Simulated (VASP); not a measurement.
# TlSbTe2 (R-3m) in VASP: equation of state, part 2 of 2

VASP 6.6.1.

## 4. Equation of state, PBE, 32.27 Å³/atom (volume scaled by 0.98)

File INCAR:

```
SYSTEM = TlSbTe2
PREC = Accurate
ENCUT = 520
EDIFF = 1E-7
ISMEAR = -1
SIGMA = 0.05
LREAL = .FALSE.
LASPH = .TRUE.
NELM = 100
ALGO = Normal
ISIF = 2
LWAVE = .FALSE.
LCHARG = .FALSE.
GGA = PE
NBANDS = 23
```

File KPOINTS:

```
Automatic mesh
0
G
  7 7 7
  0 0 0
```

File POSCAR:

```
TlSbTe2
1.0
    2.1976505593      1.2688141420      7.7155331048
   -2.1976505593      1.2688141420      7.7155331048
    0.0000000000     -2.5376282840      7.7155331048
Tl Te Sb
1 2 1
Direct
    0.0000000000      0.0000000000      0.0000000000
    0.7570000000      0.7570000000      0.7570000000
    0.2430000000      0.2430000000      0.2430000000
    0.5000000000      0.5000000000      0.5000000000
```

The run is started by

```console
$ cat potpaw_PBE.64/Tl_d/POTCAR potpaw_PBE.64/Te/POTCAR potpaw_PBE.64/Sb/POTCAR > POTCAR
$ mpirun -np 1 vasp_std > vasp.out
```

It took 5 min on 1 thread of Intel Xeon Platinum 8488C (Sapphire Rapids), shared host; peak memory 0.54 GiB.

The run converged. Its results:

- Free energy: -13.4926 eV
- Pressure: 2.3 GPa
- Largest force: 0.231 eV/Å
- Band gap on the k mesh: 0.03 eV, direct

Caveat: spin-orbit coupling is left out, which as a rule narrows the gap of such compounds by several tenths of an eV; an odd mesh through Γ misses points on the zone boundary, where band edges often lie.

## 5. Equation of state, PBE, 33.59 Å³/atom (volume scaled by 1.02)

File INCAR:

```
ALGO = Normal ; EDIFF = 1E-7
ENCUT = 520 ; GGA = PE
ISIF = 2 ; ISMEAR = -1
LASPH = T ; LCHARG = F
LREAL = F ; LWAVE = F
NBANDS = 23 ; NELM = 80
PREC = Accurate ; SIGMA = 0.05
```

File KPOINTS:

```
k-points
0
Gamma
  7 7 7
```

File POSCAR:

```
TlSbTe2
1.0
    2.2271527449      1.2858472368      7.8191096670
   -2.2271527449      1.2858472368      7.8191096670
    0.0000000000     -2.5716944736      7.8191096670
Tl Te Sb
1 2 1
Direct
    0.0000000000      0.0000000000      0.0000000000
    0.7570000000      0.7570000000      0.7570000000
    0.2430000000      0.2430000000      0.2430000000
    0.5000000000      0.5000000000      0.5000000000
```

Potentials or basis: VASP PAW PBE potentials, release 64 (Tl_d, Te, Sb).

The run is started by

```console
$ cat potpaw_PBE.64/Tl_d/POTCAR potpaw_PBE.64/Te/POTCAR potpaw_PBE.64/Sb/POTCAR > POTCAR
$ mpirun -np 1 vasp_std > vasp.out
```

OUTCAR:

```text
EDIFF = 1E-7
   ENCUT = 520
   GGA = PE
   ISIF = 2
   ISMEAR = -1
   LASPH = T
   LREAL = F
   NELM = 80
   PREC = Accurate

 Found     44 irreducible k-points:

 Following reciprocal coordinates:
            Coordinates               Weight
  0.000000  0.000000  0.000000      1.000000
  0.142857 -0.000000  0.000000      6.000000
  0.285714 -0.000000  0.000000      6.000000
  0.428571 -0.000000 -0.000000      6.000000
  0.142857  0.142857  0.000000      6.000000
  0.285714  0.142857 -0.000000     12.000000
   k-points           NKPTS =     44   k-points in BZ     NKDIM =     44   number of bands    NBANDS=     23
   number of dos      NEDOS =    301   number of ions     NIONS =      4
   total plane-waves  NPLWV = 262144
   dimension x,y,z NGX =    64 NGY =   64 NGZ =   64
   dimension x,y,z NGXF=   128 NGYF=  128 NGZF=  128
   ions per type =               1   2   1
   NGX,Y,Z   is equivalent  to a cutoff of  12.93, 12.93, 12.93 a.u.
   NGXF,Y,Z  is equivalent  to a cutoff of  25.85, 25.85, 25.85 a.u.
 SYSTEM =  unknown system
   PREC   = accura    normal or accurate (medium, high low for compatibility)
   ISTART =      0    job   : 0-new  1-cont  2-samecut
   ICHARG =      2    charge: 1-file 2-atom 10-const
   ISPIN  =      1    spin polarized calculation?
[... 55 lines left out ...]

 val. band max:        5.8366430755   @ k =   0.0000   0.0000   0.0000
 cond. band min:       5.8870255197   @ k =   0.0000   0.0000   0.0000
 fundamental gap:      0.0503824442
 Fermi energy:         5.8615061530

 k-point     1 :       0.0000    0.0000    0.0000
  band No.  band energies     occupation
      1      -6.8348      2.00000
      2      -5.5007      2.00000
      3      -5.5007      2.00000
      4      -5.4564      2.00000
      5      -5.4446      2.00000
      6      -5.4446      2.00000
[... 145 lines left out ...]
     22      10.7665      0.00000
     23      11.0003      0.00000

 [... further k-points ...]

------------------------ aborting loop because EDIFF is reached ----------------------------------------

  FORCE on cell =-STRESS in cart. coord.  units (eV):
  Direction    XX          YY          ZZ          XY          YZ          ZX
  --------------------------------------------------------------------------------------
  -------------------------------------------------------------------------------------
  Total        0.5653121      0.5653121      0.1383305      0.0000000      0.0000000      0.0000000
  in kB        6.7414129      6.7414129      1.6496069      0.0000000      0.0000000      0.0000000
  external PRESSURE =       5.0441442 kB  Pullay stress =       0.0000000 kB

 VOLUME and BASIS-vectors are now :
 -----------------------------------------------------------------------------
  energy-cutoff  :      520.00
  volume of cell :      134.35
      direct lattice vectors                 reciprocal lattice vectors
     2.227152745  1.285847237  7.819109667     0.224501890  0.129616226  0.042630600
    -2.227152745  1.285847237  7.819109667    -0.224501890  0.129616226  0.042630600
     0.000000000 -2.571694474  7.819109667     0.000000000 -0.259232453  0.042630600

 POSITION                                       TOTAL-FORCE (eV/Angst)
 -----------------------------------------------------------------------------------
      0.00000      0.00000      0.00000         0.000000     -0.000000     -0.000000
      0.00000      0.00000     17.75720        -0.000000     -0.000000      0.362553
      0.00000      0.00000      5.70013        -0.000000      0.000000     -0.362553
      0.00000      0.00000     11.72866        -0.000000      0.000000      0.000000
 -----------------------------------------------------------------------------------
    total drift:                                0.000000      0.000000      0.000000

  FREE ENERGIE OF THE ION-ELECTRON SYSTEM (eV)
  ---------------------------------------------------
  free  energy   TOTEN  =       -13.5380035593 eV

  energy  without entropy=      -13.5375042847  energy(sigma->0) =      -13.53775392
```

stdout:

```text
POSCAR found type information on POSCAR TlTeSb
 POSCAR found :  3 types and       4 ions
 scaLAPACK will be used
 LDA part: xc-table for (Slater+PW92), standard interpolation
 POSCAR, INCAR and KPOINTS ok, starting setup
 FFT: planning ... GRIDC
 FFT: planning ... GRID_SOFT
 FFT: planning ... GRID
 WAVECAR not read
 entering main loop
```

Run time: 7 min. Hardware: 1 thread of Intel Xeon Platinum 8488C (Sapphire Rapids), shared host; peak memory 0.61 GiB.

Results:

* Free energy: -13.5380 eV
* Pressure: 0.5 GPa
* Largest force: 0.363 eV/Å
* Band gap on the k mesh: 0.05 eV, direct

Caveat: spin-orbit coupling is left out, which as a rule narrows the gap of such compounds by several tenths of an eV; an odd mesh through Γ misses points on the zone boundary, where band edges often lie.

## 6. Equation of state, PBE, 34.25 Å³/atom (volume scaled by 1.04)

File INCAR:

```
ALGO     = Normal         # electronic algorithm
EDIFF    = 1E-7           # SCF threshold, eV
ENCUT    = 520            # plane-wave cutoff, eV
GGA      = PE             # functional
ISIF     = 2              # what is computed and relaxed
ISMEAR   = -1             # smearing method
LASPH    = True           # aspherical terms in the spheres
LCHARG   = False          # write CHGCAR
LREAL    = False          # projectors in reciprocal space
LWAVE    = False          # write WAVECAR
NBANDS   = 23             # bands
NELM     = 60             # most SCF steps
PREC     = Accurate       # precision mode
SIGMA    = 0.05           # smearing width, eV
```

KPOINTS is that of step 5.

File POSCAR:

```
TlSbTe2
1.0
    2.2416151810      1.2941971282      7.8698845291
   -2.2416151810      1.2941971282      7.8698845291
    0.0000000000     -2.5883942563      7.8698845291
Tl Te Sb
1 2 1
Direct
    0.0000000000      0.0000000000      0.0000000000
    0.7570000000      0.7570000000      0.7570000000
    0.2430000000      0.2430000000      0.2430000000
    0.5000000000      0.5000000000      0.5000000000
```

Potentials or basis: VASP PAW PBE potentials, release 64 (Tl_d, Te, Sb).

The run is started by

```console
$ cat potpaw_PBE.64/Tl_d/POTCAR potpaw_PBE.64/Te/POTCAR potpaw_PBE.64/Sb/POTCAR > POTCAR
$ mpirun -np 1 vasp_std > vasp.out
```

It took 4.9 min on 1 thread of Intel Xeon Platinum 8488C (Sapphire Rapids), shared host; peak memory 0.6 GiB.

Results (log left out):

| Quantity | Value |
| --- | --- |
| Free energy | -13.5403 eV |
| Pressure | -0.2 GPa |
| Largest force | 0.421 eV/Å |
| Band gap on the k mesh | 0.09 eV, direct |

Caveat: spin-orbit coupling is left out, which as a rule narrows the gap of such compounds by several tenths of an eV; an odd mesh through Γ misses points on the zone boundary, where band edges often lie.

## 7. Equation of state, PBE, 34.91 Å³/atom (volume scaled by 1.06)

File INCAR:

```
SYSTEM = TlSbTe2
  PREC = Accurate
  ENCUT = 520
  EDIFF = 1E-7
  ISMEAR = -1
  SIGMA = 0.05
  LREAL = .FALSE.
  LASPH = .TRUE.
  NELM = 60
  ALGO = Normal
  ISIF = 2
  LWAVE = .FALSE.
  LCHARG = .FALSE.
  GGA = PE
  NBANDS = 23
```

File KPOINTS:

```
regular mesh
0
G
  7 7 7
  0 0 0
```

File POSCAR:

```
TlSbTe2
1.0
    2.2558933696      1.3024406442      7.9200125337
   -2.2558933696      1.3024406442      7.9200125337
    0.0000000000     -2.6048812885      7.9200125337
Tl Te Sb
1 2 1
Direct
    0.0000000000      0.0000000000      0.0000000000
    0.7570000000      0.7570000000      0.7570000000
    0.2430000000      0.2430000000      0.2430000000
    0.5000000000      0.5000000000      0.5000000000
```

The run is started by

```console
$ cat potpaw_PBE.64/Tl_d/POTCAR potpaw_PBE.64/Te/POTCAR potpaw_PBE.64/Sb/POTCAR > POTCAR
$ mpirun -np 1 vasp_std > vasp.out
```

Run time: 6.7 min. Hardware: 1 thread of Intel Xeon Platinum 8488C (Sapphire Rapids), shared host; peak memory 0.63 GiB.

The run converged. Its results:

* Free energy: -13.5309 eV
* Pressure: -0.9 GPa
* Largest force: 0.475 eV/Å
* Band gap on the k mesh: 0.12 eV, direct

Caveat: spin-orbit coupling is left out, which as a rule narrows the gap of such compounds by several tenths of an eV; an odd mesh through Γ misses points on the zone boundary, where band edges often lie.

## 8. Equation of state, PBE

Potentials or basis: VASP PAW PBE potentials, release 64 (Tl_d, Te, Sb).

No new run: the results of the series are fitted here.

Results:

```yaml
Equilibrium_volume: 34.04 Å³/atom
Bulk_modulus_at_fixed_shape_and_positions: 38 GPa
Pressure_derivative_of_the_bulk_modulus: 4.6
```

Energy against volume, from the lowest point:
```
volume (Å³/atom)  energy (meV/atom)
          30.954              39.59
          31.613              23.49
          32.271              11.92
          32.930               4.42
          33.588               0.58
          34.247               0.00
          34.905               2.36
```

Caveat: the cell was scaled at fixed shape and fractional positions, which overstates the stiffness of a crystal with free parameters, most of all of layers and chains. The run has no spin-orbit coupling, so splittings on Sb, Te, Tl are missing.
